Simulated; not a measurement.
# Run, RhO$_{2}$

input.yaml

```yaml
crystal:
  lattice:
    - [4.465712, 0.0, 0.0]
    - [0.0, 4.465712, 0.0]
    - [0.0, 0.0, 3.07397]
  atoms:
    - { symbol: O, position: [0.307, 0.307, 0.0] }
    - { symbol: O, position: [0.193, 0.807, 0.5] }
    - { symbol: O, position: [0.693, 0.693, 0.0] }
    - { symbol: O, position: [0.807, 0.193, 0.5] }
    - { symbol: Rh, position: [0.0, 0.0, 0.0] }
    - { symbol: Rh, position: [0.5, 0.5, 0.5] }
  symmetry: { tolerance: 0.0003 }
kpoints:
  mp_grid: { grid: [8, 8, 11], shift: [0, 0, 0] }
  band_path:
    path:
      - [0.0, 0.0, 0.0]
      - [0.0, 0.5, 0.0]
      - [0.5, 0.5, 0.0]
      - [0.0, 0.0, 0.0]
      - [0.0, 0.0, 0.5]
      - [0.0, 0.5, 0.5]
      - [0.5, 0.5, 0.5]
      - [0.0, 0.0, 0.5]
      - [0.0, 0.5, 0.0]
      - [0.0, 0.5, 0.5]
      - [0.5, 0.5, 0.0]
    npoints: 6
magnetization:
  spin_polarized: false
scf:
  occupations: { method: fermi_dirac }
  lower_state_search: "off"
  max_iter: 200
hamiltonian:
  pseudopotentials: { kind: paw }
  xc: pbe
basis:
  ecutwfc: 420
  fft_grid_basis: typed
output:
  forces: true
  stress: true
  eigenvalues: true
  bader: true
  populations: true
  elf: true
  write_potential: true
  volumetric_format: npy
  dos:
    e_range: [-12, 8]
    de: 0.05
    projected: { site_lists: { O: [O], Rh: [Rh] } }
checkpoint:
  read: saved_state
```

The saved state is an earlier solution for the same cell, perhaps on another mesh. 

Excerpt of what it printed:

```
SCF iter   1: F=—  Δρ=1.19e-3  dr2=2.20e-4
SCF iter   2: F=—  Δρ=3.36e-4  dr2=2.87e-5
SCF iter   3: F=—  Δρ=1.45e-4  dr2=9.86e-6
SCF iter   4: F=—  Δρ=7.90e-5  dr2=1.95e-6
SCF iter   5: F=—  Δρ=2.33e-5  dr2=1.97e-7
SCF iter   6: F=-15070.4257 eV  Δρ=3.17e-6  dr2=4.83e-9
Free energy (F): -15070.4257 eV
Harris-Foulkes:  -15070.4257 eV  (|F-HF|=7.99e-10)
Internal energy: -15070.3092 eV  (E = F + TS)
E sigma→0 (E₀):  -15070.3675 eV
Entropy (-TS):   -0.1165 eV (-19.414 meV/atom)
Fermi energy:    13.0576 eV
--- Forces (eV/Å), atoms counted from 1 ---
  atom   1  O     -0.0690    -0.0690     0.0000
  atom   2  O      0.0690    -0.0690     0.0000
  atom   3  O      0.0690     0.0690     0.0000
  atom   4  O     -0.0690     0.0690     0.0000
  atom   5  Rh     0.0000     0.0000     0.0000
  atom   6  Rh     0.0000     0.0000     0.0000
--- Stress (GPa, compression-positive) ---
        9.7473       0.0000       0.0000
        0.0000       9.7473       0.0000
        0.0000       0.0000      11.9937
  P = ⅓ Tr σ = 10.4961 GPa (104.961 kbar)
--- Löwdin populations: 6 sites ---
  site symbol       q [e]
     0      O      6.5955
     1      O      6.5955
     2      O      6.5955
     3      O      6.5955
     4     Rh     15.6972
     5     Rh     15.6972
  spilling = 0.0039 (of n_electrons = 58.0000)
--- Bader charges: 6 sites ---
  site symbol  charge [e]  shift [e]
     0      O     -0.8145     0.0011
     1      O     -0.8145     0.0011
     2      O     -0.8145     0.0011
     3      O     -0.8145     0.0011
     4     Rh      1.6289     0.0022
     5     Rh      1.6289     0.0022
```

Origin: a database entry at a rescaled volume. Caveats: many states at the Fermi level without spin polarisation, so a magnetic state may lie lower; atoms or cell far from equilibrium.

The run behind this (6 atoms in its input) took 35 s on one thread (processor not recorded). The program was a development build.
